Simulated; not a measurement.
AgI: electron density at the nuclei under pressure

```
CELL_PARAMETERS angstrom
0.00000 3.08450 3.08450
3.08450 0.00000 3.08450
3.08450 3.08450 0.00000
ATOMIC_POSITIONS crystal
Ag 0.00000 0.00000 0.00000
I 0.50000 0.50000 0.50000
```

Atoms are numbered in the order listed.

Structure from Materials Project entry mp-22919 (possibly hypothetical), not relaxed further.

Spin–orbit coupling is left out, though it moves levels of the heavy atoms by tenths of an eV or more.

Computed with DFT, LDA, all-electron PAW with datasets made for the crystal, scalar-relativistic.

Sampling and basis: a Γ-centred 9×9×9 k mesh, Fermi–Dirac smearing of 0.03 eV, cutoff 240 eV (chosen by the program for this cell), no spin polarisation.

The contact density is the mean electron density over the nuclear volume; its changes set Mössbauer isomer shifts. Changes below are taken from the unscaled cell, where it is 944480 e/Å³ at Ag1, 1.59744e+06 e/Å³ at I2.

The datasets are made afresh for each cell, so very small changes are uncertain. Scalar relativity leaves out the p1/2 density at heavy nuclei.

Task: Tabulate the changes with volume.

Result: 
```tsv
V/V(cell)	P (GPa)	Δρ(0) Ag1 (e/Å³)	Δρ(0) I2 (e/Å³)
0.9405	-3.3	4.74	-0.18
1.0000	-5.2	0.00	0.00
1.0600	-6.4	-4.07	0.21
```

Run times: 3 timed runs behind this (inputs of 2 atoms) needed 4.6 to 8.9 s of wall time each, on one thread (processor not recorded). The program was a development build.
